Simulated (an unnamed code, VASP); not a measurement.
**Two plane-wave programs on GaAs**

```
CELL_PARAMETERS angstrom
3.99359 0.00000 0.00000
-1.99680 3.45855 0.00000
0.00000 0.00000 6.58611
ATOMIC_POSITIONS crystal
As 0.66667 0.33333 0.87402
As 0.33333 0.66667 0.37402
Ga 0.66667 0.33333 0.49998
Ga 0.33333 0.66667 0.99998
```

Measurements of this composition are mostly on another form, of space group No. 216.

Alike in both runs: task relaxation of cell and atoms; functional PBEsol; dispersion D3(BJ); k mesh 8 × 8 × 4; occupations fermi-dirac, width 0.05 eV; no spin polarisation.

|  | VASP | unnamed code |
| --- | --- | --- |
| version | VASP 6.6.1 | unnamed code |
| potentials or method | VASP PAW PBE potentials, release 64 (As, Ga_d) | unnamed-code PAW |
| plane-wave cutoff (eV) | 600 | 420 |
| valence electrons in the cell | 36 | 56 |

The unnamed code gave:

| Quantity | Value |
| --- | --- |
| gap on the k mesh at the Fermi level, each at its own relaxed structure (eV) | 0.66 |
| relaxed volume (Å³/atom) | 21.96 |
| relaxed cell length with the largest relative difference (Å) | 3.947 |
| energy change over the relaxation (meV/atom) | -6 |

Question: Which values does VASP return?

Answer: gap on the k mesh at the Fermi level, each at its own relaxed structure (eV): 0.65; relaxed volume (Å³/atom): 22.02; relaxed cell length with the largest relative difference (Å): 3.952; energy change over the relaxation (meV/atom): -5.

The two sets of potentials don't hold the same shells in valence.

Caveats: the PAW data sets were made with another functional, which shifts forces and pressure a little (VASP); the plane-wave basis is chosen anew once the cell has moved, so the energies of steps on either side of that aren't comparable (unnamed code); the PAW data sets come from PBE, with cores solved anew for the run's functional, which leaves a small shift of forces and pressure (unnamed code). A k mesh can miss the band edges. PBEsol gaps usually lie below the measured ones, often by a third to a half.

How long it took:

|  | VASP | unnamed code |
| --- | --- | --- |
| wall time | not given | 51 s |
| run on | 1 core | 2 threads |
| processor | Intel Xeon Platinum 8488C (Sapphire Rapids) | Intel Xeon at 2.5 GHz (Skylake/Cascade Lake) |
| launch command | `mpirun -np 1 vasp_std > vasp.out` | `dft run input.yaml --threads 2 --pin off --max-ram 5632MiB --backend cpu --events-out ev --progress --plain --runs-dir out` |

Each time is that of a single run on a shared host, so it is rough. The unnamed code's time covers its whole relaxation, of 4 steps. The unnamed code was a development build. These times show the scale of the cost.
